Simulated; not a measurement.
**TlBiS2: how the settings move a single-point run**

Question: which choices in the input matter for TlBiS2?

Program: an electronic-structure code. Level of theory: reference: DFT, PBE, all-electron PAW with datasets made for the crystal, scalar-relativistic. These are calculated values, not measurements.

## (1) The starting structure

It takes space group R-3m (No. 166, trigonal). Conventional cell: a = 4.104 Å, b = 4.104 Å, c = 21.872 Å, α = 90.00°, β = 90.00°, γ = 120.00°. Around Tl (site symmetry -3m) lie 6 S at 3.16 Å. Bi (site symmetry -3m) has 6 S at 2.83 Å as nearest neighbours. S (site symmetry 3m) has 3 Bi at 2.83 Å and 3 Tl at 3.16 Å as nearest neighbours.

As a file:

```
CELL_PARAMETERS angstrom
2.05205 1.18475 7.29067
-2.05205 1.18475 7.29067
0.00000 -2.36950 7.29067
ATOMIC_POSITIONS crystal
Tl 0.50000 0.50000 0.50000
Bi 0.00000 0.00000 0.00000
S 0.26240 0.26240 0.26240
S 0.73760 0.73760 0.73760
```

## (2) Reference

input.yaml reads:

```yaml
crystal:
  lattice:
    - [2.0520489479, 1.1847510124, 7.29067]
    - [-2.0520489479, 1.1847510124, 7.29067]
    - [0.0, -2.3695020249, 7.29067]
  atoms:
    - { symbol: Tl, position: [0.5, 0.5, 0.5] }
    - { symbol: Bi, position: [0.0, 0.0, 0.0] }
    - { symbol: S, position: [0.2624, 0.2624, 0.2624] }
    - { symbol: S, position: [0.7376, 0.7376, 0.7376] }
kpoints:
  mp_grid: { grid: [8, 8, 8] }
  band_path:
    path:
      - [0.0, 0.0, 0.0]
      - [0.5, 0.5, 0.5]
      - [0.8157286574, 0.1842713426, 0.5]
      - [0.5, -0.1842713426, 0.1842713426]
      - [0.5, 0.0, 0.0]
      - [0.0, 0.0, 0.0]
      - [0.3421356713, -0.3421356713, 0.0]
      - [0.6578643287, 0.0, 0.3421356713]
      - [0.5, 0.0, 0.5]
    npoints: 8
scf:
  occupations: { method: fermi_dirac, width: 0.03 }
hamiltonian:
  xc: pbe
  pseudopotentials: { kind: all_electron, datasets: crystal }
output:
  forces: true
  stress: true
  eigenvalues: true
  efg: { contact_densities: true }
```

The run is started by

```
> dft run input.yaml --threads 1 --pin off --max-ram 3072MiB --backend cpu --events-out ev --progress --plain --runs-dir out
```

From the output:

```text
[...]
Basis set: ecut = 260 eV, 1021 PW (Γ), FFT grids on a1−a3, a2−a3, a3, exchange–correlation on 48×48×90 points (8 copies of the dense FFT grid, shifted against one another)
[...]
k-points: 65 of 512
[...]
SCF iter   1: F=—  HF=-1158210.209651 eV  |F-HF|=—  |Δ(HF+E_count)|=         —  Δρ=3.88e-2  dr2=3.68e0  ethr=9.09e-3  ⟨swp⟩=2.8  Hψ=7267  notcnv=1
preconditioner: auto → Resta (q_TF=auto, 2.318 Å⁻¹)  ε∞=3.7  [insulator: Δε(μ)=0.911 eV  Ē_g=13.823 eV  σ=0.030 eV  W_gap=1.00  n_scr=28 (ndim 8)  ℏωp=22.8 eV  f_vac=0.000  D(μ)=0.00/eV (n_scr^D=0)  ε∞_Penn≈3.7]
[...]
SCF iter   2: F=—  HF=-1158209.276778 eV  |F-HF|=—  |Δ(HF+E_count)|=   9.33e-1  Δρ=1.35e-2  dr2=3.19e-1  ethr=8.08e-4  ⟨swp⟩=2.5  Hψ=7282  notcnv=0  defer=10
[...]
SCF iter   8: F=—  HF=-1158209.220426 eV  |F-HF|=—  |Δ(HF+E_count)|=   1.66e-6  Δρ=8.95e-6  dr2=1.14e-7  ethr=3.10e-9  ⟨swp⟩=3.2  Hψ=3716  notcnv=0  defer=3
SCF iter   9: F=-1158209.220427 eV  HF=-1158209.220427 eV  |F-HF|=4.66e-9  |Δ(HF+E_count)|=   1.81e-7  Δρ=2.33e-6  dr2=8.66e-9  ethr=2.86e-10  ⟨swp⟩=3.1  Hψ=3809  notcnv=0  defer=3
[...]
SCF converged after 9 iterations
Free energy (F): -1158209.220426 eV
[...]
E sigma→0 (E₀):  -1158209.220424 eV
[...]
Fermi energy:    11.147940 eV
[...]
  P = ⅓ Tr σ = 2.3507 GPa (23.507 kbar)
[...]
```

Run time: 39 s. Hardware: 1 thread, shared host.

## (3) A run with other settings

Edit input.yaml of step 2 so:

```diff
@@ -11,3 +11,3 @@
 kpoints:
-  mp_grid: { grid: [8, 8, 8] }
+  mp_grid: { grid: [10, 10, 10] }
   band_path:
@@ -34 +34,2 @@
   efg: { contact_densities: true }
+accuracy: low
```

The run is started by

```
> dft run input.yaml --threads 1 --pin off --max-ram 3072MiB --backend cpu --events-out ev --progress --plain --runs-dir out
```

Standard output:

```text
Error: hamiltonian.pseudopotentials.datasets: crystal, beside a feature not held to (accuracy, as the run sets its own cutoffs) — the datasets of this kind: all_electron run are made for its crystal, and no such run has been held to what stands beside, or a reason given rules it out; change each as told or leave it out, or set another kind (and leave the keys of all_electron out)
```

It took 0.02 s on 1 thread, shared host.

## (4) Reading the log

The run ended at the input check. It says: «hamiltonian.pseudopotentials.datasets: crystal, beside a feature not held to (accuracy, as the run sets its own cutoffs) — the datasets of this kind: all_electron run are made for its crystal ...»

## (5) Variant: occupations.method gaussian, occupations.width 0.1, preconditioner kerker_dos

Edit input.yaml of step 2 so:

```diff
@@ -25,3 +25,4 @@
 scf:
-  occupations: { method: fermi_dirac, width: 0.03 }
+  occupations: { method: gaussian, width: 0.1 }
+  mixing: { preconditioner: kerker_dos }
 hamiltonian:
```

The run is started by

```
> dft run input.yaml --threads 1 --pin off --max-ram 3072MiB --backend cpu --events-out ev --progress --plain --runs-dir out
```

Standard output, cut to the lines that bear on the results:

```text
[...]
Tl, Bi: output.efg is read without spin–orbit coupling, which moves field gradients at and beside such atoms by some per cent and up to a factor of two; PAW files take it under magnetization.noncollinear and magnetization.spin_orbit
[...]
Pseudopotentials: kind: all_electron
Pseudopotential: Tl, paw, valence charge 13, recommended cutoff 260 eV (normal), Koelling and Harmon's equation, gaussian nucleus
Pseudopotential: Bi, paw, valence charge 15, recommended cutoff 260 eV (normal), Koelling and Harmon's equation, gaussian nucleus
Pseudopotential: S, paw, valence charge 6, recommended cutoff 260 eV (normal), Koelling and Harmon's equation, gaussian nucleus
Functional definition: PBE
[...]
Crystal: 4 atoms, lattice volume = 106.349 Å³
[...]
--- Stress (GPa, compression-positive) ---
        2.299373       0.000000       0.000000
        0.000000       2.299373      -0.000000
        0.000000      -0.000000       2.453310
  P = ⅓ Tr σ = 2.3507 GPa (23.507 kbar)
--- PAW observables at the nuclei: V_zz in 10²¹ V/m², potentials from the cell's mean, atoms counted from 1 ---
  atom   1  Tl V_zz =    -7.417892   η = 0.0000   by run symmetry: allowed
            electrostatic potential = -17131.875453 V   contact ρ = 15274054.985293 e/Å³
  atom   2  Bi V_zz =    +1.901662   η = 0.0000   by run symmetry: allowed
            electrostatic potential = -17827.917952 V   contact ρ = 17894280.021596 e/Å³
  atom   3  S  V_zz =    -0.542806   η = 0.0000   by run symmetry: allowed
            electrostatic potential = -1636.073457 V   contact ρ = 19788.920463 e/Å³
  atom   4  S  V_zz =    -0.542806   η = 0.0000   by run symmetry: allowed
            electrostatic potential = -1636.073457 V   contact ρ = 19788.920463 e/Å³
--- Band table (eV; the first three rows and the last of 65) ---
[... band rows left out ...]
[...]
```

It took 39 s on 1 thread, shared host.

Changing the smearing and mixing hardly moves the energy: 0.0 meV/atom.

## (6) Side by side

| run | ending | energy change | pressure (GPa) | gap (eV) | force (eV/Å) | cycles | time |
| --- | --- | --- | --- | --- | --- | --- | --- |
| reference | converged | 0 | 2.4 | 0.35 | 0.12 | 9 | 39 s |
| 1: mp_grid.grid [10, 10, 10], accuracy low | refused | - | - | - | - | - | 0.02 s |
| 2: occupations.method gaussian, occupations.width 0.1, preconditioner kerker_dos | converged | 0.0 meV/atom (σ→0) | 2.4 | 0.35 | 0.12 | 9 | 39 s |

Residual by cycle in the longest SCF loop of each run; runs are numbered as in the table. The quantity is the density residual dr2, in eV.

| cycle | reference | run 2 |
| --- | --- | --- |
| 1 | 3.68 | 3.68 |
| 2 | 0.319 | 0.868 |
| 3 | 0.0362 | 0.0764 |
| 4 | 0.0014 | 0.0779 |
| 5 | 1.5e-4 | 4.8e-4 |
| 6 | 2.1e-5 | 6.5e-5 |
| 7 | 1.2e-6 | 1.0e-5 |
| 8 | 1.1e-7 | 4.2e-7 |
| 9 | 8.7e-9 | 3.4e-8 |

What this shows: «occupations.method gaussian, occupations.width 0.1, preconditioner kerker_dos» leaves the energy as it was. The gap of the reference lacks spin-orbit coupling, though the cell holds Tl and Bi. 1 of the 2 altered inputs did not end normally.
